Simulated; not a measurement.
**ZrB: a sublattice moved along a line**

Computed with an electronic-structure code, DFT PBE, scalar-relativistic, plane waves, PAW. Settings: plane waves to 420 eV, k-mesh 18×18×18 (Γ-centred), Gaussian smearing 0.15 eV. No spin polarisation. Energies are free energies at this smearing, counted from the undisturbed cell; pressure is positive in compression.

The undisturbed cell (as given, not relaxed at this level; it stands at 34.8 GPa, and it needn't be the usual structure):

```xyz
2
Lattice="0.0000 2.3250 2.3250 2.3250 0.0000 2.3250 2.3250 2.3250 0.0000" Properties=species:S:1:pos:R:3 pbc="T T T"
Zr    0.0000    0.0000    0.0000
B     2.3250    2.3250    2.3250
```

Every Zr atom is moved by x along the Cartesian unit vector (0.000, -0.707, -0.707); the cell and all other atoms stay fixed. The cell is metallic on the mesh throughout. At 35 GPa the given cell is far from its own equilibrium, so these figures belong to a strongly strained crystal.

```csv
x (Å),ΔE (meV/cell),force along x on the moved atoms (eV/Å),pressure (GPa)
-0.5000,1393.0,5.69,49.0
-0.2500,331.7,2.75,38.4
0.0000,0.0,0.00,34.8
0.0625,20.0,-0.64,35.0
0.1250,80.3,-1.30,35.7
0.1875,183.2,-2.01,36.8
0.3125,527.1,-3.50,40.4
0.3750,769.4,-4.25,42.9
0.4375,1058.4,-5.00,45.7
```

By symmetry 0.5000 repeats -0.5000, -0.3750 repeats 0.3750, 0.2500 repeats -0.2500, -0.1250 repeats 0.1250 in energy, with the opposite slope along the path.

Time and hardware: 9 of the runs behind this (PBE single point; inputs of 2 atoms) took 4.6 to 40 s of wall time each (median 28 s), on one thread of Arm Neoverse V1. Launch command: `dft run input.yaml --threads 1 --pin off --max-ram 2560MiB --backend cpu --events-out ev --progress --plain --runs-dir out`. The hosts were shared with other jobs. The program was a development build.
